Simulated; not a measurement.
A crystal relaxed with r2SCAN in a plane-wave code has space group Pm-3m (No. 221) and a = 5.224 Å.

```tsv
atom	site	x	y	z
Sr	3c	0.5000	0.5000	0.0000
Xx	1a	0.0000	0.0000	0.0000
N	1b	0.5000	0.5000	0.5000
```

The r2SCAN gap is direct at Γ: 0.60 eV. The HSE06 gap is direct at Γ: 0.95 eV. Meshes: r2SCAN 6×6×6, HSE06 4×4×4.

Q: Which element is Xx?
A. P
B. Bi
C. Sb
D. As

A: B. Xx is Bi: Sr3BiN (Pm-3m) from a database of computed structures. Sr is surrounded by 2 N at 2.61 Å and 4 Bi at 3.69 Å; Bi is surrounded by 12 Sr at 3.69 Å; N is surrounded by 6 Sr at 2.61 Å.

(Simulation; spin polarisation is off.)

Spin-orbit coupling is left out; in compounds of Pb, Bi, Tl or Hg it can lower a gap by up to about 1 eV, split its edges or invert the bands.

The meshes of the hybrids are coarse, so their gaps aren't converged to the digits shown.

Cost: 7 timed runs behind this (inputs of 5 atoms) needed 1.4 to 33 s of wall time each (median 2.6 s), on 4 threads of Intel Xeon Platinum 8488C (Sapphire Rapids). The hosts were shared, so the times are rough. The program was a development build.
